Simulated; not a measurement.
# What moves the pressure of CaTl?

```yaml
crystal:
  lattice:
    - [3.84700, 0.00000, 0.00000]
    - [0.00000, 3.84700, 0.00000]
    - [0.00000, 0.00000, 3.84700]
  atoms:
    - { symbol: Ca, position: [0.00000, 0.00000, 0.00000] }
    - { symbol: Tl, position: [0.50000, 0.50000, 0.50000] }
```

Atom numbers follow the list: Ca1, Tl2.

Conventional cell: a = 3.847 Å, b = 3.847 Å, c = 3.847 Å, α = 90.00°, β = 90.00°, γ = 90.00°. Ca (atom 1) is surrounded by 8 Tl at 3.33 Å. Tl (atom 2) is surrounded by 8 Ca at 3.33 Å.

The cell is COD entry 9008809, as deposited and not checked against the literature; nothing was relaxed.

Computed with an electronic-structure code, DFT, PBE, all-electron LAPW, scalar-relativistic.

Numerical set-up: a Γ-centred 10×10×10 k mesh, Fermi–Dirac smearing of 0.03 eV, basis error target 1 meV/atom, no spin polarisation.

Spin–orbit coupling is off unless a change turns it on.

In this reference run the pressure is 1.5 GPa (positive in compression). Each change below is made alone, on the same k mesh, with fractional coordinates held unless an atom is moved; x, y and z are the Cartesian axes.

Q: Order the changes by the shift of the pressure, most negative first.
A. no relativity
B. spin-orbit coupling on
C. functional pbesol
D. functional lda
E. functional r2scan
F. volume scaled by 0.98

A: D (-4.1 GPa), C (-2.2 GPa), E (-1.2 GPa), B (-0.6 GPa), F (+0.8 GPa), A (+2.5 GPa).

Run times: 7 timed runs behind this (inputs of 2 atoms) needed 9.3 s to 2.4 min of wall time each (median 16 s), on one thread (processor not recorded). The program was a development build.
